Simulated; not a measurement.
# Point defect: F interstitial in Si

Computed with DFT PBE, scalar-relativistic, plane waves, PAW. Run with 420 eV cutoff, 2×2×2 k-mesh, Gaussian smearing of 0.02 eV, collinear spin in charge 0 alone.

Host crystal, relaxed:

```cif
data_structure
_symmetry_space_group_name_H-M 'P 1'
_symmetry_Int_Tables_number 1
_cell_length_a 3.8513
_cell_length_b 3.8513
_cell_length_c 6.3650
_cell_angle_alpha 90.000
_cell_angle_beta 90.000
_cell_angle_gamma 120.000
_cell_volume 81.76
loop_
_atom_site_label
_atom_site_type_symbol
_atom_site_fract_x
_atom_site_fract_y
_atom_site_fract_z
_atom_site_occupancy
Si1 Si 0.33333 0.66667 0.06293 1
Si2 Si 0.66667 0.33333 0.56293 1
Si3 Si 0.33333 0.66667 0.43707 1
Si4 Si 0.66667 0.33333 0.93707 1
```

Supercell of 48 atoms, rows in host cell vectors: -2 -2 1; 2 0 1; 0 2 1. Atoms relax at the host's cell, keeping the symmetry that the supercell leaves at the site. The cell is small, so energies carry finite-size errors of tenths of an eV. The host's Kohn–Sham gap is 0.45 eV. Atoms are taken from and returned to the elements' standard states. Charged cells are corrected for image charges with the computed static dielectric tensor (mean 13.0) and aligned with the host's potential at far atoms (alignment terms reach 0.09 eV). No band-filling term is added, and the Fermi level counts from the host's valence band top.

Starting moments were lost in some runs.

Defect: F interstitial set at (0.000, 0.000, 0.250) of the host cell. Before relaxation its nearest neighbours are 6 Si at 2.52 Å.

```json
{"charge": "+1", "E_f at the valence band top (eV)": "-1.16", "over the neutral state (eV)": "0.62", "moment (μB)": "0.00", "largest move (Å)": "0.02", "atoms near the site": "6 Si at 2.51 Å"}
{"charge": "0", "E_f at the valence band top (eV)": "-1.78", "over the neutral state (eV)": "0.00", "moment (μB)": "0.00", "largest move (Å)": "0.01", "atoms near the site": "6 Si at 2.51 Å"}
{"charge": "-1", "E_f at the valence band top (eV)": "-1.88", "over the neutral state (eV)": "-0.09", "moment (μB)": "0.00", "largest move (Å)": "0.01", "atoms near the site": "6 Si at 2.51 Å"}
```

Among the charges computed the stable one is -1 at the valence band top and stays so across the gap. In charge +1, 0 the extra carrier would gain by moving to a band edge of the host, so it isn't bound in the gap. In charge +1, 0 the cell has partly filled bands: a level of the defect may be part filled, the carrier may sit in the host's bands, or levels may cross between the k points, so transitions that involve it are doubtful. Other sites of the defect weren't tried.

Time and hardware: 6 of the runs behind this (inputs of 2 to 49 atoms) needed 1.4 to 79 s of wall time each (median 13 s), on 1 to 4 threads of Intel Xeon 6975P-C (Granite Rapids), where recorded. Among them: PBE single point (48 atoms), 7 s on 4 threads; PBE relaxation (3 runs, 49 atoms), 20 to 79 s each on 4 threads. Launch command of the longest: `dft run input.yaml --threads 4 --pin off --max-ram 8192MiB --backend cpu --events-out ev --progress --plain --runs-dir out`. The times give a sense of scale, and aren't a controlled comparison. Some machines were shared, and the program was a development build.
